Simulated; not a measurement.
Runs of the program on BeSe. The structure is cubic, space group F-43m (No. 216). The conventional cell has a = 5.070 Å, b = 5.070 Å, c = 5.070 Å, α = 90.00°, β = 90.00°, γ = 90.00°. Se (site symmetry -43m) is surrounded by 4 Be at 2.20 Å. Be (site symmetry -43m) has 4 Se at 2.20 Å as nearest neighbours.

| level | cutoff (eV) | gap on the mesh (eV) | pressure (GPa) |
| --- | --- | --- | --- |
| LDA | 259 | 2.47 | 0.6 |
| PBEsol | 258 | 2.47 | 2.9 |
| r2SCAN | 258 | (b) | 4.8 |
| PBE | 258 | 2.62 | (a) |

Alike in all rows: task band structure; potentials or basis all-electron LAPW, scalar-relativistic; no spin polarisation; cell as given; k mesh 9 × 9 × 9; smearing fermi-dirac 0.05 eV; basis error allowed 0.001 eV/atom.

Q: Fill in the values left out.

A: (a) 5.4; (b) 3.09.

Caveats: the mesh misses the band edges, which the band path finds closer together.

A k mesh can miss the band edges, and the runs leave out spin-orbit coupling on Se.

Wall times with 2 atoms in the input: LDA band structure, 8.4 s; PBEsol band structure, 8.9 s; PBE band structure, 9.3 s; r2SCAN band structure, 11 s. They ran on one thread of Arm Neoverse V2. Each time covers all that its run computed. The hosts were shared, and the program was a development build.
